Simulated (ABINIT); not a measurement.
The system is BaO.

```xyz
2
Lattice="0.0000 2.7500 2.7500 2.7500 0.0000 2.7500 2.7500 2.7500 0.0000" Properties=species:S:1:pos:R:3 pbc="T T T"
Ba    0.0000    0.0000    0.0000
O     2.7500    2.7500    2.7500
```

Base run:

| Item | Value |
| --- | --- |
| Program | ABINIT 10.8.3 (patched build) |
| Functional | PBE |
| Potentials or basis | JTH PAW PBE v2.0 |
| Cutoff | 762 eV |
| k mesh | 8 × 8 × 8 |
| Occupations | fermi-dirac, width 0.05 eV |
| Spin | no spin polarisation |

Its results: band gap on the k mesh 1.92 eV, direct; pressure 4.2 GPa.

Problem. The run is repeated on the same cell with these changes: functional from PBE to BLYP. What comes out?

Solution. Band gap on the k mesh 2.06 eV, direct; pressure 7.4 GPa.

BLYP binds less tightly than PBE, so the same cell stands under more pressure.

Caveats: this set's barium file shifts pressures by 1.5 GPa and gaps by 0.1 eV against other sets; spin-orbit coupling is left out, which moves the levels of the heavy elements; the PAW data sets were made with another functional, which shifts forces and pressure a little (some runs).

A k mesh can miss the band edges.

Wall times with 2 atoms in the input: PBE single point, 23 s; BLYP single point, 33 s. They ran on one thread of Intel Xeon Platinum 8488C (Sapphire Rapids). Launch command: `abinit run.abi > log 2>&1`. The times give a sense of scale, and aren't a controlled comparison. The hosts were shared with other jobs, which can slow a run.
